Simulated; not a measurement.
MoS2 under changes of volume

One of the cells (18.982 Å³/atom); the others are scaled copies at fixed shape and fractional positions:

```
Mo S
1.0
     3.22746    0.00000    0.00000
    -1.61373    2.79507    0.00000
     0.00000    0.00000    6.31247
Mo S
1 2
Direct
  0.00000 0.00000 0.50000
  0.66667 0.33333 0.74468
  0.33333 0.66667 0.25532
```

Measurements of this composition are mostly on another form, of space group No. 194.

* Program: an electronic-structure code
* Functional: r2SCAN
* Potentials or basis: all-electron LAPW, scalar-relativistic
* Cutoff: 238 eV (chosen from the basis error)
* Basis error allowed: 0.002 eV/atom
* k mesh: 9 × 9 × 4
* Occupations: fermi-dirac, width 0.05 eV
* Spin: no spin polarisation

```tsv
volume (Å³/atom)	energy over the lowest point (meV/atom)	pressure (GPa)	largest force (eV/Å)
17.843	32.21	9.7	1.169
18.222	13.69	6.1	0.777
18.602	3.24	2.9	0.414
18.982	0.00	0.0	0.078
19.361	3.27	-2.6	0.234
19.741	?	?	?
20.120	26.75	-7.0	0.791
```

Task: What does the run at 19.741 Å³/atom give?

Result: Energy over the lowest point 12.38 meV/atom; pressure -4.9 GPa; largest force 0.523 eV/Å.

Worked out: A Birch-Murnaghan fit of order 3 (a polynomial in V^(-2/3)) to the other rows has its minimum at 18.97 Å³/atom with B0 = V·E''(V) = 137 GPa and B' = 4.4 at fixed shape and positions, which overstates the stiffness. It gives 12.40 meV/atom at 19.741 Å³/atom, against the run's 12.38, and -dE/dV = -5.0 GPa, against -4.9.

Energies are extrapolated to zero smearing.

Caveats: forces of over 1 eV/Å show positions far from the minimum, so gaps and moduli don't describe the material at rest (some runs).

Timing: 7 timed runs behind this (r2SCAN single point; inputs of 3 atoms) took 10 s of wall time each, on 2 threads of Arm Neoverse V2. Launch command: `dft run input.yaml --threads 2 --pin off --max-ram 8192MiB --backend cpu --events-out ev --progress --plain --runs-dir out`. The hosts were shared, so the times are rough. The program was a development build.
